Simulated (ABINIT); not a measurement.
CuCl2:

```
CELL_PARAMETERS angstrom
4.52065 0.00000 0.00000
0.00000 4.52065 0.00000
0.00000 0.00000 4.31771
ATOMIC_POSITIONS crystal
Cu 0.00000 0.00000 0.00000
Cl 0.00000 0.50000 0.00000
Cl 0.50000 0.00000 0.00000
```

Measurements of this composition are mostly on another form, of space group No. 12.

- Program: ABINIT 10.8.3 (patched build)
- Task: relaxation of cell and atoms
- Functional: LDA
- Potentials or basis: JTH PAW LDA v2.0
- Cutoff: 707 eV
- k mesh: 4 × 4 × 4
- Occupations: fermi-dirac, width 0.05 eV
- Spin: no spin polarisation

At the start: pressure -3.4 GPa; volume 29.41 Å³/atom.

Task: Where does the relaxation end?

Result: Over 13 steps the energy falls by 39.4 meV/atom and the volume is 23.67 Å³/atom (-19.5 %); space group P4/mmm (No. 123, to 0.05 Å).

The path:
| step | energy change (eV) | largest force (eV/Å) | pressure (GPa) | volume (Å³) |
| --- | --- | --- | --- | --- |
| 1 | 0.0000 | 0.0000 | -3.40 | 88.24 |
| 2 | -0.0248 | 0.0000 | -2.94 | 87.32 |
| 3 | -0.0820 | 0.0000 | 0.33 | 82.27 |
| 4 | -0.0835 | 0.0000 | -0.22 | 82.94 |
| 5 | -0.0836 | 0.0000 | -0.19 | 82.85 |
| 6 | -0.0867 | 0.0000 | 0.26 | 81.10 |
| 7 | -0.0919 | 0.0000 | 0.73 | 78.38 |
| 8 | -0.0992 | 0.0000 | 2.23 | 69.23 |
| 9 | -0.1080 | 0.0000 | 1.10 | 72.74 |
| 10 | -0.1159 | 0.0000 | 0.45 | 72.13 |
| 11 | -0.1181 | 0.0000 | 0.00 | 71.27 |
| 12 | -0.1181 | 0.0000 | -0.01 | 71.03 |
| 13 | -0.1181 | 0.0000 | 0.00 | 71.02 |

Final structure:
```xyz
3
Lattice="4.3899 0.0000 0.0000 0.0000 4.3899 0.0000 0.0000 0.0000 3.6855" Properties=species:S:1:pos:R:3 pbc="T T T"
Cu    0.0000    0.0000    0.0000
Cl    0.0000    2.1949    0.0000
Cl    2.1949    0.0000    0.0000
```

Caveat: the k mesh is coarse (spacing up to 0.36 Å⁻¹), so the values aren't converged; the volume moved by over 15 %; an odd number of electrons without spin polarisation forces a metal; a magnetic or distorted state may lie lower; the run has no spin polarisation.

The LDA cell relaxation behind this (3 atoms in its input) needed 11 min of wall time on one thread of Intel Xeon 6975P-C (Granite Rapids). Command: `abinit run.abi > log 2>&1`. The host was shared, so the time is rough.
